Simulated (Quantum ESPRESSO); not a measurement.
GaAs, 4 atoms in the cell. Symmetry: P6_3mc, No. 186, hexagonal system. Conventional cell: a = 3.994 Å, b = 3.994 Å, c = 6.586 Å, α = 90.00°, β = 90.00°, γ = 120.00°. Around As (site symmetry 3m) lie 4 Ga at 2.45 to 2.46 Å. Ga (site symmetry 3m) is surrounded by 4 As at 2.45 to 2.46 Å. Measurements of this composition are mostly on another form, of space group No. 216.

```yaml
Program: Quantum ESPRESSO 7.5
Task: phonons
Functional: PBE
Potentials_or_basis: PseudoDojo 0.4.1 SR PBE standard
Cutoff: 1143 eV
Density_cutoff: 4572 eV
k_mesh: 4 × 4 × 2, shifted
Occupations: fermi-dirac, width 0.05 eV
Spin: no spin polarisation
Mixing_beta: 0.5
Most_SCF_iterations: 120
SCF_threshold: 8e-10 Ry
```

Potentials or basis: PseudoDojo 0.4.1 SR PBE standard.

The run is started by

```bash
$ OMP_NUM_THREADS=1 pw.x -in pw.in > pw.out
$ OMP_NUM_THREADS=1 pw.x -in relax.in > relax.out
$ OMP_NUM_THREADS=1 pw.x -in scf2.in > scf2.out
$ OMP_NUM_THREADS=1 ph.x -in ph.in > ph.out
$ OMP_NUM_THREADS=1 dynmat.x -in dynmat.in > dynmat.out
$ OMP_NUM_THREADS=1 dynmat.x -in dynmat_lo.in > dynmat_lo.out
```

Hardware: 1 thread of Intel(R) Xeon(R) Platinum 8259CL CPU @ 2.50GHz (Skylake/Cascade Lake), with other jobs on the host.

Problem. Estimate the wall time of this run.

Solution. Run time: 25 min on 1 thread of Intel(R) Xeon(R) Platinum 8259CL CPU @ 2.50GHz (Skylake/Cascade Lake) (shared host), peak memory 0.18 GiB. Counts: scf iterations 75, k pools 1, bands 38, ion steps 9, k points 4, g dense 63829.
